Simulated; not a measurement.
# TiAu under changes of volume

One of the cells (16.840 Å³/atom); the others are scaled copies at fixed shape and fractional positions:

```xyz
4
Lattice="3.3223 0.0000 0.0000 0.0000 3.3223 0.0000 0.0000 0.0000 6.1029" Properties=species:S:1:pos:R:3 pbc="T T T"
Au    1.6611    0.0000    3.9038
Au    0.0000    1.6611    2.1992
Ti    1.6611    0.0000    0.8270
Ti    0.0000    1.6611    5.2760
```

Measurements of this composition are mostly on another form, of space group No. 51.

* Program: an electronic-structure code
* Functional: r2SCAN
* Potentials or basis: built-in PAW
* Cutoff: 500 eV (not typed: the program's choice for these potentials)
* k mesh: 8 × 8 × 5
* Occupations: fermi-dirac, width 0.05 eV
* Spin: no spin polarisation

| volume (Å³/atom) | energy over the lowest point (meV/atom) | pressure (GPa) | largest force (eV/Å) |
| --- | --- | --- | --- |
| 15.830 | ? | ? | ? |
| 16.167 | 14.13 | 7.0 | 0.086 |
| 16.503 | 3.35 | 3.3 | 0.027 |
| 16.840 | 0.00 | 0.0 | 0.024 |
| 17.177 | 3.28 | -3.0 | 0.069 |
| 17.514 | 12.44 | -5.6 | 0.106 |
| 17.851 | 26.83 | -8.0 | 0.138 |

Question: What does the run at 15.830 Å³/atom give?

Answer: Energy over the lowest point 33.24 meV/atom; pressure 11.3 GPa; largest force 0.155 eV/Å.

Worked out: A Birch-Murnaghan fit of order 3 (a polynomial in V^(-2/3)) to the other rows has its minimum at 16.84 Å³/atom with B0 = V·E''(V) = 158 GPa and B' = 5.0 at fixed shape and positions, which overstates the stiffness. It gives 33.34 meV/atom at 15.830 Å³/atom, against the run's 33.24, and -dE/dV = 11.3 GPa, against 11.3.

Energies are extrapolated to zero smearing.

Caveats: the PAW data sets come from PBE, with cores solved anew for the run's functional, which leaves a small shift of forces and pressure.

Cost: 7 timed runs behind this (r2SCAN single point; inputs of 4 atoms) took 11 to 15 s of wall time each (median 14 s), on 2 threads of Intel Xeon at 2.5 GHz (Skylake/Cascade Lake). Launch command: `dft run input.yaml --threads 2 --pin off --max-ram 5632MiB --backend cpu --events-out ev --progress --plain --runs-dir out`. The hosts were shared, so the times are rough. The program was a development build.
